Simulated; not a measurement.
# Strain response of ZrRu

Level of theory: DFT PBE, scalar-relativistic, plane waves, PAW. Run with 420 eV cutoff, 14×14×14 k-mesh, Gaussian smearing of 0.10 eV, no spin polarisation.

Starting point, cell and atoms relaxed:

```xyz
2
Lattice="3.2701 0.0000 0.0000 0.0000 3.2701 0.0000 0.0000 0.0000 3.2701" Properties=species:S:1:pos:R:3 pbc="T T T"
Zr    1.6351    1.6351    1.6351
Ru    0.0000    0.0000    0.0000
```

Deformation: biaxial strain in the a-b plane, with the length and tilt of c and the atoms relaxed, all within the symmetry that the strain leaves. Energies are extrapolated to zero smearing. Stress is positive in compression, on the Cartesian axes of the cell above.

| strain (%) | ΔE (meV/atom) | a (Å) | b (Å) | c (Å) | σxx (GPa) | σyy (GPa) | σzz (GPa) |
| --- | --- | --- | --- | --- | --- | --- | --- |
| -4.5 | 82.9 | 3.123 | 3.123 | 3.404 | 16.25 | 16.25 | 0.00 |
| -3.0 | 37.4 | 3.172 | 3.172 | 3.346 | 11.39 | 11.39 | 0.00 |
| -1.5 | 9.3 | 3.221 | 3.221 | 3.304 | 5.74 | 5.74 | 0.00 |
| +0.0 | 0.0 | 3.270 | 3.270 | 3.270 | -0.01 | -0.01 | -0.01 |
| +1.5 | 9.0 | 3.319 | 3.319 | 3.241 | -5.38 | -5.38 | -0.01 |
| +3.0 | 35.1 | 3.368 | 3.368 | 3.214 | -10.33 | -10.33 | 0.00 |
| +4.5 | 77.2 | 3.417 | 3.417 | 3.189 | -14.73 | -14.73 | -0.01 |

Wall-clock times with 2 atoms in the input, where recorded: PBE single point, 6.4 s; PBE cell relaxation (6 runs), 26 to 59 s each. They ran on one thread (processor not recorded). The times give a sense of scale, and aren't a controlled comparison. The program was a development build.
